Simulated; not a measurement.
**YbI2 under changes of volume**

One of the cells (44.908 Å³/atom); the others are scaled copies at fixed shape and fractional positions:

```
Yb I
1.0
     4.49570    0.00000    0.00000
    -2.24785    3.89339    0.00000
     0.00000    0.00000    7.69703
Yb I
1 2
Direct
  0.00000 0.00000 0.00000
  0.66667 0.33333 0.23088
  0.33333 0.66667 0.76912
```

The cell comes from a database or a generator and needn't be the stable form of this composition.

* Program: an electronic-structure code
* Functional: PBEsol
* Potentials or basis: built-in PAW
* Cutoff: 420 eV (not typed: the program's choice for these potentials)
* k mesh: 7 × 7 × 4
* Occupations: fermi-dirac, width 0.05 eV
* Spin: collinear spin, ferromagnetic start
* Starting moments: [1.0, 0.0, 0.0] μB

```tsv
volume (Å³/atom)	energy over the lowest point (meV/atom)	pressure (GPa)	gap on the mesh (eV)	largest force (eV/Å)
42.214	0.00	0.0	0.81	0.103
43.112	1.36	-0.5	0.84	0.003
44.010	5.20	-0.9	0.88	0.100
44.908	11.24	-1.3	0.91	0.190
45.807	19.25	-1.6	0.95	0.272
46.705	28.99	-1.9	0.97	0.349
47.603	?	?	?	?
```

Question: What does the run at 47.603 Å³/atom give?

Answer: Energy over the lowest point 40.29 meV/atom; pressure -2.1 GPa; gap on the mesh 0.93 eV; largest force 0.419 eV/Å.

Worked out: A Birch-Murnaghan fit of order 3 (a polynomial in V^(-2/3)) to the other rows has its minimum at 42.21 Å³/atom, just outside them, with B0 = V·E''(V) = 23 GPa and B' = 4.6 at fixed shape and positions, which overstates the stiffness. It gives 40.28 meV/atom at 47.603 Å³/atom, against the run's 40.29, and -dE/dV = -2.1 GPa, against -2.1. A straight line through the other rows of the gap, of slope 1.64 eV per unit of ln V, extrapolates to 1.01 eV, against the run's 0.93.

Energies are extrapolated to zero smearing.

Caveats: odd divisions of the mesh miss points on the zone boundary, where band edges often lie, so the gap on the mesh can be too wide; spin-orbit coupling is left out, which moves the levels of the heavy elements; this functional lacks dispersion, which binds the layers, so the pressure and a relaxed spacing across them are unreliable; without U or exact exchange the f levels are misplaced, which can shift volumes; the PAW data sets come from PBE, with cores solved anew for the run's functional, which leaves a small shift of forces and pressure; the starting moments weren't kept.

A mesh can miss the band edges.

Run times: 7 timed runs behind this (PBEsol single point; inputs of 3 atoms) took 14 to 20 s of wall time each (median 17 s), on 2 threads of Intel Xeon at 2.7 GHz. Launch command: `dft run input.yaml --threads 2 --pin off --max-ram 5632MiB --backend cpu --events-out ev --progress --plain --runs-dir out`. The hosts were shared, and the program was a development build.
